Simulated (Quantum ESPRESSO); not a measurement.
A calculation with Quantum ESPRESSO 7.5 of HoAu2 (native input, structure typed inline):

Contents of pw.in:

```
&CONTROL
  calculation = 'scf'
  prefix = 'pwscf'
  outdir = './tmp'
  pseudo_dir = './pseudo'
  tprnfor = .true.
  tstress = .true.
  disk_io = 'low'
/
&SYSTEM
  ibrav = 0
  celldm(1) = 8
  nat = 3
  ntyp = 2
  ecutwfc = 60
  ecutrho = 440
  nbnd = 43
  input_dft = 'pbesol'
  occupations = 'smearing'
  smearing = 'fd'
  degauss = 0.00367493
  nspin = 2
  starting_magnetization(1) = 0
  starting_magnetization(2) = 0.1905
/
&ELECTRONS
  conv_thr = 6d-10
  electron_maxstep = 120
  mixing_beta = 0.3
/
ATOMIC_SPECIES
Au   196.9666 Au_ONCV_PBE-1.0.oncvpsp.upf
Ho   164.9303 Ho.paw.z_21.atompaw.wentzcovitch.v1.2.upf
CELL_PARAMETERS alat
 -0.4342826850156   0.4342826850156   1.0558844721346
  0.4342826850156  -0.4342826850156   1.0558844721346
  0.4342826850156   0.4342826850156  -1.0558844721346
ATOMIC_POSITIONS crystal
Au     0.6670000000    0.6670000000    0.0000000000
Au     0.3330000000    0.3330000000    0.0000000000
Ho     0.0000000000    0.0000000000    0.0000000000
K_POINTS automatic
10 10 10 0 0 0
```

pp_density.in

```
&INPUTPP
  prefix = 'pwscf'
  outdir = './tmp'
  filplot = 'density.dat'
  plot_num = 0
/
&PLOT
  nfile = 1
  filepp(1) = 'density.dat'
  iflag = 3
  output_format = 6
  fileout = 'density.cube'
/
```

pp_potential.in

```
&INPUTPP
  prefix = 'pwscf'
  outdir = './tmp'
  filplot = 'potential.dat'
  plot_num = 11
/
&PLOT
  nfile = 1
  filepp(1) = 'potential.dat'
  iflag = 3
  output_format = 6
  fileout = 'potential.cube'
/
```

The input pp_spin.in:

```
&INPUTPP
  prefix = 'pwscf'
  outdir = './tmp'
  filplot = 'spin.dat'
  plot_num = 6
/
&PLOT
  nfile = 1
  filepp(1) = 'spin.dat'
  iflag = 3
  output_format = 6
  fileout = 'spin.cube'
/
```

Potentials or basis: SSSP 1.3 efficiency PBE.

The run is started by

```sh
$ OMP_NUM_THREADS=1 mpirun -n 2 pw.x -nk 2 -in pw.in > pw.out
$ OMP_NUM_THREADS=1 mpirun -n 1 pp.x -in pp_density.in > pp_density.out
$ OMP_NUM_THREADS=1 mpirun -n 1 pp.x -in pp_potential.in > pp_potential.out
$ OMP_NUM_THREADS=1 mpirun -n 1 pp.x -in pp_spin.in > pp_spin.out
```

Problem. Write the same calculation in another form: ASE script, Cartesian positions.

Solution. As run:

File run.py:

```python
import numpy as np
from ase.calculators.espresso import Espresso, EspressoProfile
from ase.io import read

atoms = read('HoAu2.xyz')
atoms.set_initial_magnetic_moments([0.0, 0.0, 4.0])

input_data = {
    'control': {'calculation': 'scf', 'prefix': 'pwscf', 'outdir': './tmp', 'tprnfor': True, 'tstress': True, 'disk_io': 'nowf'},
    'system': {'ecutwfc': 60.0, 'ecutrho': 440.0, 'nbnd': 43, 'input_dft': 'pbesol', 'occupations': 'smearing', 'smearing': 'fd', 'degauss': 0.00367493, 'nspin': 2},
    'electrons': {'conv_thr': 6e-10, 'electron_maxstep': 120, 'mixing_beta': 0.3},
}
pseudopotentials = {'Au': 'Au_ONCV_PBE-1.0.oncvpsp.upf', 'Ho': 'Ho.paw.z_21.atompaw.wentzcovitch.v1.2.upf'}
profile = EspressoProfile(command='mpirun -n 2 pw.x -nk 2', pseudo_dir='pseudo')
dft = Espresso(profile=profile, input_data=input_data, pseudopotentials=pseudopotentials, kpts=(10, 10, 10), koffset=(0, 0, 0))
atoms.calc = dft

print(f'energy {atoms.get_potential_energy():.8f} eV')
print('forces (eV/A)')
print(np.round(atoms.get_forces(), 6))
print('stress (eV/A^3, Voigt)')
print(np.round(atoms.get_stress(), 8))
print(f'Fermi level {dft.get_fermi_level():.4f} eV')
```

Contents of HoAu2.xyz:

```xyz
3
Lattice="-1.8385000000 1.8385000000 4.4700000000 1.8385000000 -1.8385000000 4.4700000000 1.8385000000 1.8385000000 -4.4700000000" Properties=species:S:1:pos:R:3 pbc="T T T"
Au     0.0000000000      0.0000000000      5.9629800000
Au     0.0000000000      0.0000000000      2.9770200000
Ho     0.0000000000      0.0000000000      0.0000000000
```

Potentials or basis: SSSP 1.3 efficiency PBE.

Command:

```bash
$ OMP_NUM_THREADS=1 python run.py
```

Both were run:

|  | native input, structure typed inline | ASE script, Cartesian positions |
| --- | --- | --- |
| Pressure | 0.1 GPa | 0.1 GPa |
| Largest force | 0.031 eV/Å | 0.031 eV/Å |
| Band gap on the k mesh | none (metal or under the smearing width) | none (metal or under the smearing width) |
| Net moment | 3.70 μB per cell | 3.70 μB per cell |
| Absolute moment | 3.74 μB per cell | 3.74 μB per cell |
| Site moments | Au -0.00; Ho +3.69 μB | Au -0.00; Ho +3.69 μB |
| Valence electrons inside the program's atomic spheres | Au 17.62; Ho 18.80 | Au 17.62; Ho 18.80 |

Keys that steer only the numerical path or the files written may differ.

Caveat: the potentials were made for another functional, which shifts forces and pressure; the magnetic or orbital state may not be the lowest; without U or exact exchange the f levels are misplaced, which can close gaps and shift moments and volumes.

Cost: of two timed runs behind this (PBEsol single point; inputs of 3 atoms), the shorter took 29 min of wall time and the longer 31 min, on 2 MPI ranks of AMD EPYC 7571. The hosts were shared, so the times are rough.
